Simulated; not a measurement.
# ZrSeS (P3m1) in the unnamed code: settings compared

Aim: see how the results for ZrSeS move with the level of theory and the settings. Levels: HSE06, PBE0. Tasks: band structure.

Everything below comes from runs of the unnamed code. Logs are shortened: lines on timing, memory, paths and dates and some standing lists are left out, and cuts for length are marked.

**1. Starting point**

It takes space group P3m1 (No. 156, trigonal). The conventional cell has a = 3.750 Å, b = 3.750 Å, c = 6.235 Å, α = 90.00°, β = 90.00°, γ = 120.00°. Around Zr (site symmetry 3m) lie 3 S at 2.57 Å and 3 Se at 2.70 Å. Se (site symmetry 3m) has 3 Zr at 2.70 Å as nearest neighbours. S (site symmetry 3m) has 3 Zr at 2.57 Å as nearest neighbours.

The cell comes from a database or a generator and needn't be the stable form of this composition.

**2. Band structure, HSE06**

input

```
crystal:
  lattice:
    - [3.7500238339, 0.0, 0.0]
    - [-1.8750119169, 3.2476159049, 0.0]
    - [0.0, 0.0, 6.2348208942]
  atoms:
    - { symbol: Zr, position: [0.0, 0.0, 0.01250955] }
    - { symbol: Se, position: [0.6666666667, 0.3333333333, 0.75337843] }
    - { symbol: S, position: [0.3333333333, 0.6666666667, 0.23411203] }
hamiltonian:
  xc: hse06
  pseudopotentials: { kind: paw }
kpoints:
  mp_grid: { grid: [6, 6, 4] }
  band_path:
    path:
      - [[0.0, 0.0, 0.0], [0.5, 0.0, 0.0], [0.3333333333, 0.3333333333, 0.0], [0.0, 0.0, 0.0], [0.0, 0.0, 0.5], [0.5, 0.0, 0.5], [0.3333333333, 0.3333333333, 0.5], [0.0, 0.0, 0.5]]
      - [[0.5, 0.0, 0.5], [0.5, 0.0, 0.0]]
      - [[0.3333333333, 0.3333333333, 0.0], [0.3333333333, 0.3333333333, 0.5]]
    npoints: 4
scf:
  occupations: { method: fermi_dirac, width: 0.05 }
  n_extra_bands: 7
output:
  forces: true
  stress: true
  eigenvalues: true
  fatbands: false
```

Potentials or basis: unnamed-code PAW.

The log of the run:

```text
Warning: output.stress: scf.convergence.dr2_threshold = 1e-7 eV (the SCF's general default) is looser than the 3e-10 eV advised for a printed stress (1e-10 eV for each atom of the cell: 3). What an SCF threshold leaves in a stress goes as its square root, and in the free energy as the threshold itself, and one threshold admits the most on a small cell: of the crystals measured, under no hybrid functional and no lock of the moments, on runs that ended without the residual-converged pass, on stresses that held no estimate of that error, the worst erred by over 100 MPa in a component at 1e-7 eV an atom and by under 5 at 1e-10. Set scf.convergence.dr2_threshold to 3e-10 eV or tighter. The threshold is an SCF's pass mark: one that does not reach it within its budget of iterations ends unconverged, or closes short of it on a stop that the run arms, and scf.convergence.dr2_threshold's page says what that costs each kind of run
Warning: output.stress: scf.exx.energy_threshold = 1e-6 eV is looser than the 3e-8 eV advised for a stress under a hybrid functional (1e-8 eV for each atom of the cell: 3). Every SCF of the exchange loop can meet its threshold on dr2 while the loop round them stops early: no threshold on dr2 bounds what that leaves in the stress. Set scf.exx.energy_threshold to 3e-8 eV or tighter. The threshold is the loop's pass mark: a loop that does not reach it within its budget of cycles ends unconverged, and scf.exx.energy_threshold's page has the law
scf.n_extra_bands = 7 over 17 filled bands (N_el = 34.0): the run solves 24 bands
GPUs: using 1 of 1 available (devices: 1).
Engine: dft, x86_64-unknown-linux-gnu
Pseudopotentials: kind: paw
Pseudopotential: Zr, paw, valence charge 12, recommended cutoff 420 eV (normal), Zr.paw
Pseudopotential: Se, paw, valence charge 16, recommended cutoff 420 eV (normal), Se.paw
Pseudopotential: S, paw, valence charge 6, recommended cutoff 420 eV (normal), S.paw
Functional definition: HSE06
  parameter a = 0.25
  parameter omega = 0.11/bohr
  exchange = pbe_x - a*pbe_x_sr(omega) + a*exact_x_sr(omega)
  correlation = pbe_c
device memory: the entry about to start is reckoned to put 0.8 GiB on a device that reports 64.7 GiB free (of which the cap on the GPU budget leaves the run 18.0 GiB)
GPU FFT provider: cuFFT
GPU libraries: cuBLAS 13.8.2, cuFFT 12.4.0, cuSOLVER 12.3.4
Crystal: 3 atoms, lattice volume = 75.932 Å³
Basis set: ecut = 420 eV, 1521 PW (Γ), exchange–correlation on 54×54×90 points (8 copies of the dense FFT grid, shifted against one another)
Bands: 24, of which v1, the nominal top of the filled ones, is band 17 counted from 1 (16 counted from 0)
Symmetry: 6 space group operations
Space group: P3m1 (ITA 156), of the structure as read, at distance tolerance 4.2e-5 Å
k-points: 24 of 144 (time reversal used)
Non-local potential: Zr, projectors of the file, l = 0: 3, l = 1: 2, l = 2: 2, l = 3: 2
Non-local potential: Se, projectors of the file, l = 0: 2, l = 1: 2, l = 2: 3, l = 3: 1
Non-local potential: S, projectors of the file, l = 0: 2, l = 1: 2, l = 2: 2
PAW form: soft (Blöchl's): semilocal exchange-correlation on the pseudo side does not see the compensation charge
PAW frozen core: Zr, regenerated for the run's functional, and the local potential with it (the file was generated under x = pbe(κ = 0.804, μ = 0.2195149727645171), c = pbe(β = 0.06672455060314922))
PAW frozen core: Se, regenerated for the run's functional, and the local potential with it (the file was generated under x = pbe(κ = 0.804, μ = 0.2195149727645171), c = pbe(β = 0.06672455060314922))
PAW frozen core: S, regenerated for the run's functional, and the local potential with it (the file was generated under x = pbe(κ = 0.804, μ = 0.2195149727645171), c = pbe(β = 0.06672455060314922))
PAW one-centre angular grid: Zr, 590 points (default); XC on 64 Gauss nodes
PAW one-centre angular grid: Se, 590 points (default); XC on 64 Gauss nodes
PAW one-centre angular grid: S, 110 points (default); XC on 64 Gauss nodes
Initial density: superposition of atomic densities (neutral atoms: chi_scale 0, normalization atom), corrected by the library's trained network
Initial wavefunctions: pseudopotential atomic-orbital guess
GPU buffer pool allocated for 32805 grid points (all kernels)
GPU transforms: local potential and band sums: pruned to the plane-wave sphere, on 25×25×45
Functional: x = pbe(κ = 0.804, μ = 0.2195149727645171), c = pbe(β = 0.06672455060314922), warm-up for x = pbe(κ = 0.804, μ = 0.2195149727645171) + 0.25 (exact − pbe) at short range (hse, ω = 0.20786987370883472 Å⁻¹), c = pbe(β = 0.06672455060314922); HSE06 as pw.x's `hse` composes it (authors' and Libxc's form: `xc: wpbeh`)
SCF iter   1: F=—  HF=-10559.340128 eV  |F-HF|=—  |Δ(HF+E_count)|=         —  Δρ=1.56e-3  dr2=2.93e-3  ethr=1.77e-3  ⟨swp⟩=7.3  Hψ=2360  notcnv=0
preconditioner: auto → none  [insulator: Δε(μ)=0.694 eV  Ē_g=9.160 eV  σ=0.050 eV  W_gap=1.00  n_scr=22 (ndim 8)  ℏωp=17.0 eV  f_vac=0.070  D(μ)=0.00/eV (n_scr^D=0)]
SCF iter   2: F=—  HF=-10559.340420 eV  |F-HF|=—  |Δ(HF+E_count)|=   2.93e-4  Δρ=9.81e-4  dr2=1.66e-3  ethr=8.63e-6  ⟨swp⟩=5.1  Hψ=1686  notcnv=0  defer=12
iter 3 solved again at ethr=3.13e-7 eV; its pass at ethr=4.89e-6 eV (dr2=1.07e-4 eV) is discarded
SCF iter   3: F=—  HF=-10559.340146 eV  |F-HF|=—  |Δ(HF+E_count)|=   2.75e-4  Δρ=4.62e-4  dr2=1.07e-4  ethr=3.13e-7  ⟨swp⟩=2.9  Hψ=2122  notcnv=0  defer=2
SCF iter   4: F=-10559.340275 eV  HF=-10559.340248 eV  |F-HF|=2.66e-5  |Δ(HF+E_count)|=   1.02e-4  Δρ=1.88e-4  dr2=1.29e-5  ethr=3.13e-7  ⟨swp⟩=3.0  Hψ=1086  notcnv=0
SCF 1 stopped early in 4 iterations: F = -10559.340275 eV  dr2 = 1.29e-5
device memory: the entry about to start is reckoned to put 1.3 GiB (of the 1.4 GiB reckoned in all, the device holds 0.1 GiB already) on a device that reports 64.6 GiB free (of which the cap on the GPU budget leaves the run 17.9 GiB)
GPU FFT provider: cuFFT
GPU libraries: cuBLAS 13.8.2, cuFFT 12.4.0, cuSOLVER 12.3.4
Initial density: handed on by an earlier stage of this run
Initial wavefunctions: those handed on with the density
[... 13 lines left out ...]
SCF iter   8: F=-10563.977677 eV  HF=-10563.977677 eV  |F-HF|=2.20e-7  |Δ(HF+E_count)|=   2.32e-6  Δρ=1.43e-5  dr2=2.14e-6  ethr=2.51e-8  ⟨swp⟩=3.2  Hψ=1338  notcnv=0
SCF 2 stopped early in 8 iterations: F = -10563.977677 eV  dr2 = 2.14e-6
  Residual-converged pass: ⟨swp⟩=4.0  Hψ=1535  notcnv=0  max |occ|·‖R‖ = 6.6e-6 eV (tolerance 6.7e-6 eV)  dr2=2.13e-6  dr2_onsite=5.79e-9  max |Δocc| = 1.4e-13
hybrid outer 1: dexx = +1.369e-2 eV, tail = 6.34e-5 eV
GPU FFT provider: cuFFT
GPU libraries: cuBLAS 13.8.2, cuFFT 12.4.0, cuSOLVER 12.3.4
GPU buffer pool allocated for 32805 grid points (all kernels)
GPU transforms: local potential and band sums: pruned to the plane-wave sphere, on 25×25×45
Exchange kernel: α = 0.2500, screened, ω = 0.2079 Å⁻¹, Wigner–Seitz truncation, v(0) = 1046.5286 eV·Å³, q-mesh 6×6×4, nearest image of the exchange supercell L = 22.50 Å, pair-density grid 18×18×27, without the augmentation charges, whose exchange is taken in its separable form by FFT convolution over the k-point mesh (sized by the pseudopotential files, 24×24×45 at the most), smooth part of the exact exchange by density-matrix convolution in up to 4.90 GiB of GPU memory as planned if the GPU has room (build and FFT work areas not counted)
Frozen-core exchange: fock
SCF iter   1: F=—  HF=-10563.977795 eV  |F-HF|=—  |Δ(HF+E_count)|=         —  Δρ=4.46e-5  dr2=8.06e-7  ethr=9.32e-7  ⟨swp⟩=4.5  Hψ=1231  notcnv=0
preconditioner: auto → none  [insulator: Δε(μ)=1.398 eV  Ē_g=10.597 eV  σ=0.050 eV  W_gap=1.00  n_scr=22 (ndim 8)  ℏωp=17.0 eV  f_vac=0.071  D(μ)=0.00/eV (n_scr^D=0)]
SCF iter   2: F=—  HF=-10563.977795 eV  |F-HF|=—  |Δ(HF+E_count)|=   4.12e-7  Δρ=2.35e-5  dr2=3.17e-7  ethr=2.14e-9  ⟨swp⟩=4.0  Hψ=1557  notcnv=0
SCF iter   3: F=—  HF=-10563.977795 eV  |F-HF|=—  |Δ(HF+E_count)|=   5.42e-8  Δρ=7.25e-6  dr2=8.53e-8  ethr=7.04e-10  ⟨swp⟩=3.0  Hψ=1058  notcnv=0
SCF iter   4: F=—  HF=-10563.977796 eV  |F-HF|=—  |Δ(HF+E_count)|=   4.37e-7  Δρ=6.17e-6  dr2=3.44e-8  ethr=3.54e-11  ⟨swp⟩=5.5  Hψ=2221  notcnv=0  defer=6
SCF iter   5: F=—  HF=-10563.977796 eV  |F-HF|=—  |Δ(HF+E_count)|=   9.42e-9  Δρ=8.40e-7  dr2=1.13e-9  ethr=3.54e-11  ⟨swp⟩=3.0  Hψ=1136  notcnv=0
SCF iter   6: F=-10563.977796 eV  HF=-10563.977796 eV  |F-HF|=2.53e-10  |Δ(HF+E_count)|=   6.45e-9  Δρ=7.39e-7  dr2=4.31e-10  ethr=1.00e-12  ⟨swp⟩=4.0  Hψ=1547  notcnv=0
SCF 3 converged in 6 iterations: F = -10563.977796 eV  dr2 = 4.31e-10
  Residual-converged pass: ⟨swp⟩=2.1  Hψ=986  notcnv=0  max |occ|·‖R‖ = 5.4e-7 eV (tolerance 5.4e-7 eV)  dr2=4.31e-10  dr2_onsite=3.55e-11  max |Δocc| = 8.8e-16
hybrid outer 2: dexx = +5.923e-7 eV, tail = 1.66e-8 eV, Δε = 1.62e-3 eV (about 4.74e-5 eV left of the loop's levels), ΔF = 1.27e-2 eV/Å (tail 1.71e-3)
GPU FFT provider: cuFFT
GPU libraries: cuBLAS 13.8.2, cuFFT 12.4.0, cuSOLVER 12.3.4
GPU buffer pool allocated for 32805 grid points (all kernels)
GPU transforms: local potential and band sums: pruned to the plane-wave sphere, on 25×25×45
Exchange kernel: α = 0.2500, screened, ω = 0.2079 Å⁻¹, Wigner–Seitz truncation, v(0) = 1046.5286 eV·Å³, q-mesh 6×6×4, nearest image of the exchange supercell L = 22.50 Å, pair-density grid 18×18×27, without the augmentation charges, whose exchange is taken in its separable form by FFT convolution over the k-point mesh (sized by the pseudopotential files, 24×24×45 at the most), smooth part of the exact exchange by density-matrix convolution in up to 4.90 GiB of GPU memory as planned if the GPU has room (build and FFT work areas not counted)
Frozen-core exchange: fock
SCF iter   1: F=—  HF=-10563.977796 eV  |F-HF|=—  |Δ(HF+E_count)|=         —  Δρ=1.66e-6  dr2=1.22e-9  ethr=2.45e-10  ⟨swp⟩=8.2  Hψ=1461  notcnv=0
preconditioner: auto → none  [insulator: Δε(μ)=1.398 eV  Ē_g=10.596 eV  σ=0.050 eV  W_gap=1.00  n_scr=22 (ndim 8)  ℏωp=17.0 eV  f_vac=0.071  D(μ)=0.00/eV (n_scr^D=0)]
SCF iter   2: F=-10563.977796 eV  HF=-10563.977796 eV  |F-HF|=2.36e-11  |Δ(HF+E_count)|=  3.20e-10  Δρ=4.97e-7  dr2=1.10e-10  ethr=3.45e-12  ⟨swp⟩=3.6  Hψ=1366  notcnv=0
SCF 4 converged in 2 iterations: F = -10563.977796 eV  dr2 = 1.10e-10
  Residual-converged pass: ⟨swp⟩=2.8  Hψ=1015  notcnv=0  max |occ|·‖R‖ = 6.2e-7 eV (tolerance 6.3e-7 eV)  dr2=1.11e-10  dr2_onsite=1.16e-11  max |Δocc| = 2.9e-17
hybrid outer 3: dexx = +2.978e-10 eV, tail = 2.49e-10 eV, Δε = 3.29e-5 eV (about 6.08e-6 eV left of the loop's levels), ΔF = 9.02e-5 eV/Å (tail 1.87e-4)
device memory: the entry about to start is reckoned to put 0.5 GiB on a device that reports 57.6 GiB free (of which the cap on the GPU budget leaves the run 18.0 GiB)
NSCF: frozen V_eff on 39 k-points, pencils in batches of 32, up to order 108
hybrid SCF converged: 3 outer / 16 inner (+4 warm-up), last move |dexx| = 2.98e-10 eV, tail = 2.49e-10 eV
Stability not checked: this state was not tested for a lower state beside it, because the functional holds exact exchange (a hybrid, or Hartree-Fock), whose exchange loop this test does not read (fock_operator; see scf.lower_state_search)
Free energy (F): -10563.977796 eV
Frozen-core exchange: fock
Harris-Foulkes:  -10563.977796 eV  (|F-HF|=2.36e-11)
Internal energy: -10563.977796 eV  (E = F + TS)
E sigma→0 (E₀):  -10563.977796 eV
Entropy (-TS):   -0.000000 eV (-0.000 meV/atom)
Fermi energy:    7.618534 eV
--- Per-component energies (eV) ---
  E_band       = -633.920200
  E_kinetic    = 555.922584
  E_local      = -4008.846598  (includes V_loc(G=0)·N_el)
  E_nonlocal   = -491.968406
  E_hartree    = 1814.457082
  E_xc         = -292.050302
  E_vxc        = -301.647958  (∫ρ·V_xc dr)
  E_exx        = -111.019995  (= α·E_x^exact, valence–valence)
  E_paw        = -5427.248173  (= ΣΔE_a)
  E_vpaw       = 205.746484  (= ΣTr[D̂ρ^β])
  E_aug_tail   = -0.000563  (compensation charges beyond the density's cutoff)
  E_ewald      = -2601.664997
  E_core_change = -1.558428  (= ΣΔE_core)
  E_smearing   = -0.000000  (= −TS)
  E_closure    = 0.000000  (closes the sum)
  Σ components = -10563.977796   (vs F -10563.977796, Δ=0.00e0)
--- Forces (eV/Å), atoms counted from 1 ---
  atom   1  Zr     0.00000000    -0.00000000    -0.01019007
  atom   2  Se    -0.00000000     0.00000000     0.15820858
  atom   3  S      0.00000000    -0.00000000    -0.14803613
  max |Σ_I F_I| component: 1.76e-5 eV/Å
--- Stress (GPa, compression-positive) ---
       -0.871824      -0.000000      -0.000000
       -0.000000      -0.871824       0.000000
       -0.000000       0.000000      -0.246930
  P = ⅓ Tr σ = -0.6635 GPa (-6.635 kbar)
--- Band table (eV; the first three rows and the last of 24) ---
  k-point 0: bands = ["-45.8684", "-43.2816", "-43.2816", "-43.2754", "-43.2754", "-43.2733", "-22.5242", "-22.3777", "-22.3777", "-7.3278", "-5.8953", "2.0050", "3.6764", "3.6764", "6.6787", "6.9233", "6.9233", "8.9892", "8.9892", "9.7849", "12.4565", "12.4565", "12.8094", "13.3578"]
  k-point 1: bands = ["-45.8684", "-43.2816", "-43.2816", "-43.2753", "-43.2753", "-43.2733", "-22.5243", "-22.3777", "-22.3777", "-7.2416", "-6.0317", "2.3991", "3.6900", "3.6900", "5.8659", "6.8697", "6.8697", "8.9780", "8.9780", "10.0099", "12.6057", "12.6057", "13.2232", "13.8683"]
  k-point 2: bands = ["-45.8684", "-43.2816", "-43.2816", "-43.2753", "-43.2753", "-43.2733", "-22.5243", "-22.3777", "-22.3777", "-7.1336", "-6.1883", "2.9748", "3.7038", "3.7038", "4.9801", "6.8172", "6.8172", "8.9664", "8.9664", "10.1273", "12.7640", "12.7640", "13.4957", "14.9455"]
  k-point 23: bands = ["-45.8510", "-43.2813", "-43.2800", "-43.2752", "-43.2750", "-43.2728", "-22.5558", "-22.5452", "-22.4627", "-6.1721", "-5.7768", "2.7734", "3.0777", "3.2276", "4.5495", "4.7285", "4.8151", "9.7854", "10.2410", "10.4669", "12.6706", "13.1764", "15.6458", "15.7177"]
```

Run time: 74 s. Hardware: 1 × NVIDIA H100 80GB HBM3 with 2 threads of AMD EPYC 7R13 (Zen 3), shared host; peak memory 3.1 GiB.

What came out:

- Free energy: -10563.9778 eV
- Pressure: -0.7 GPa
- Largest force: 0.158 eV/Å
- Band gap on the k mesh: 1.40 eV, indirect (least direct gap 2.07 eV)
- Band gap along the path: 1.40 eV, indirect (least direct gap 2.07 eV)

Forces in eV/Å, atoms in the order of the input:
```
Zr   0.000  0.000 -0.010
Se   0.000  0.000  0.158
S    0.000  0.000 -0.148
```

Stress tensor (GPa, compression positive):
```
-0.87  0.00  0.00
 0.00 -0.87  0.00
 0.00  0.00 -0.25
```

Levels at the corners of the path, in eV from the valence-band top:
```
point  band 15  band 16  band 17  band 18  band 19  band 20
    Γ    -0.24     0.00     0.00     2.07     2.07     2.86
    M    -2.85    -2.05    -1.31     1.56     3.81     4.11
    K    -2.62    -2.24    -1.94     2.79     3.49     3.96
    Γ    -0.24     0.00     0.00     2.07     2.07     2.86
    A    -1.94    -0.11    -0.11     2.04     2.04     3.20
    L    -2.69    -1.17    -1.12     1.40     3.80     4.09
    H    -2.37    -2.19    -2.11     2.86     3.32     3.54
    A    -1.94    -0.11    -0.11     2.04     2.04     3.20
    L    -2.69    -1.17    -1.12     1.40     3.80     4.09
    M    -2.85    -2.05    -1.31     1.56     3.81     4.11
    K    -2.62    -2.24    -1.94     2.79     3.49     3.96
    H    -2.37    -2.19    -2.11     2.86     3.32     3.54
```

Caveat: this functional lacks dispersion, which binds the layers, so the pressure and a relaxed spacing across them are unreliable; the PAW data sets come from PBE, with cores solved anew for the run's functional, which leaves a small shift of forces and pressure; the thresholds are loose for stress.

**3. Band structure, PBE0**

input, as its differences from that of step 2:

```diff
@@ -10,3 +10,3 @@
 hamiltonian:
-  xc: hse06
+  xc: pbe0
   pseudopotentials: { kind: paw }
```

Potentials or basis: unnamed-code PAW.

Wall time 79 s (1 × NVIDIA H100 80GB HBM3 with 2 threads of AMD EPYC 7R13 (Zen 3), shared host); peak memory 3.1 GiB.

The run converged. Its results:

| Item | Value |
| --- | --- |
| Free energy | -10563.8182 eV |
| Pressure | -0.7 GPa |
| Largest force | 0.158 eV/Å |
| Band gap on the k mesh | 2.05 eV, indirect (least direct gap 2.72 eV) |
| Band gap along the path | 2.05 eV, indirect (least direct gap 2.72 eV) |

Forces on the atoms (eV/Å):
```
Zr   0.000  0.000 -0.017
Se   0.000  0.000  0.158
S    0.000  0.000 -0.142
```

Stress tensor (GPa, compression positive):
```
-0.89  0.00  0.00
 0.00 -0.89  0.00
 0.00  0.00 -0.27
```

Levels at the corners of the path, in eV from the valence-band top:
| point | band 14 | band 15 | band 16 | band 17 | band 18 | band 19 | band 20 | band 21 |
| --- | --- | --- | --- | --- | --- | --- | --- | --- |
| Γ | -3.33 | -0.27 | 0.00 | 0.00 | 2.72 | 2.72 | 3.54 | 6.22 |
| M | -3.06 | -2.93 | -2.11 | -1.34 | 2.22 | 4.50 | 4.80 | 6.90 |
| K | -3.67 | -2.69 | -2.30 | -2.01 | 3.47 | 4.19 | 4.66 | 5.93 |
| Γ | -3.33 | -0.27 | 0.00 | 0.00 | 2.72 | 2.72 | 3.54 | 6.22 |
| A | -3.30 | -2.02 | -0.11 | -0.11 | 2.70 | 2.70 | 3.89 | 6.54 |
| L | -3.16 | -2.76 | -1.20 | -1.16 | 2.05 | 4.48 | 4.79 | 6.49 |
| H | -3.79 | -2.45 | -2.26 | -2.17 | 3.54 | 4.01 | 4.24 | 6.44 |
| A | -3.30 | -2.02 | -0.11 | -0.11 | 2.70 | 2.70 | 3.89 | 6.54 |
| L | -3.16 | -2.76 | -1.20 | -1.16 | 2.05 | 4.48 | 4.79 | 6.49 |
| M | -3.06 | -2.93 | -2.11 | -1.34 | 2.22 | 4.50 | 4.80 | 6.90 |
| K | -3.67 | -2.69 | -2.30 | -2.01 | 3.47 | 4.19 | 4.66 | 5.93 |
| H | -3.79 | -2.45 | -2.26 | -2.17 | 3.54 | 4.01 | 4.24 | 6.44 |

Caveat: this functional lacks dispersion, which binds the layers, so the pressure and a relaxed spacing across them are unreliable; the PAW data sets come from PBE, with cores solved anew for the run's functional, which leaves a small shift of forces and pressure; the thresholds are loose for stress.
